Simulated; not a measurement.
**PbS: the effect of functional**

PbS:

```
Pb S
1.0
     2.06599   -5.95109    0.00000
     2.06599    5.95109    0.00000
     0.00000    0.00000    4.25060
Pb S
2 2
Direct
  0.13056 0.86944 0.25000
  0.86944 0.13056 0.75000
  0.35480 0.64520 0.25000
  0.64520 0.35480 0.75000
```

Measurements of this composition are mostly on another form, of space group No. 225.

The cell isn't the ideal one: volume scaled by 0.98.

Alike in all runs:

| Item | Value |
| --- | --- |
| Program | unnamed code |
| Task | single point |
| Potentials or basis | all-electron LAPW, scalar-relativistic |
| Cutoff | 205 eV (chosen from the basis error) |
| Basis error allowed | 0.002 eV/atom |
| k mesh | 7 × 7 × 6 |
| Occupations | fermi-dirac, width 0.05 eV |
| Spin | no spin polarisation |

| functional | gap on the mesh (eV) | pressure (GPa) | largest force (eV/Å) |
| --- | --- | --- | --- |
| LDA | 1.07 | -2.5 | 0.02 |
| PBEsol | ? | ? | ? |
| r2SCAN | 1.49 | 1.1 | 0.12 |

Question: What does the run with functional PBEsol give?

Answer: gap on the mesh 1.12 eV; pressure -0.8 GPa; largest force 0.09 eV/Å.

Caveats: spin-orbit coupling is left out, which as a rule narrows the gap of such compounds by several tenths of an eV; an odd mesh through Γ misses points on the zone boundary, where band edges often lie.

Wall-clock times with 4 atoms in the input: LDA single point, 29 s; PBEsol single point, 32 s; r2SCAN single point, 33 s. They ran on 2 threads of Arm Neoverse V1. The times give a sense of scale, and aren't a controlled comparison. The hosts were shared with other jobs. The program was a development build.
